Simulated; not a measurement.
C: the effect of functional

The system is C.

```
C
1.0
     1.24136    0.71670    8.33747
    -1.24136    0.71670    8.33747
     0.00000   -1.43339    8.33747
C
4
Direct
  0.08717 0.08717 0.08717
  0.75385 0.75385 0.75385
  0.24615 0.24615 0.24615
  0.91283 0.91283 0.91283
```

This isn't the form of C at room conditions, which is graphite.

The cell isn't the ideal one: volume scaled by 1.02.

Alike in all runs:

* Program: an electronic-structure code
* Task: single point
* Potentials or basis: all-electron LAPW, scalar-relativistic
* Basis error allowed: 0.002 eV/atom
* k mesh: 12 × 12 × 12
* Occupations: fermi-dirac, width 0.05 eV
* Spin: no spin polarisation

One run gave: gap on the mesh 0.18 eV; pressure -6.3 GPa. Which functional did it use?
A. LDA
B. r2SCAN
C. PBEsol

C.

| functional | cutoff | gap on the mesh (eV) | pressure (GPa) |
| --- | --- | --- | --- |
| LDA | 476 eV (chosen from the basis error) | 0.18 | -10.2 |
| PBEsol | 473 eV (chosen from the basis error) | 0.18 | -6.3 |
| r2SCAN | 472 eV (chosen from the basis error) | 0.19 | -7.5 |

A k mesh can miss the band edges.

Wall time of the runs with 4 atoms in the input: LDA single point, 37 s; PBEsol single point, 38 s; r2SCAN single point, 40 s. They ran on 2 threads of Arm Neoverse V1. This isn't a like-for-like benchmark. The hosts were shared, so the times are rough. The program was a development build.
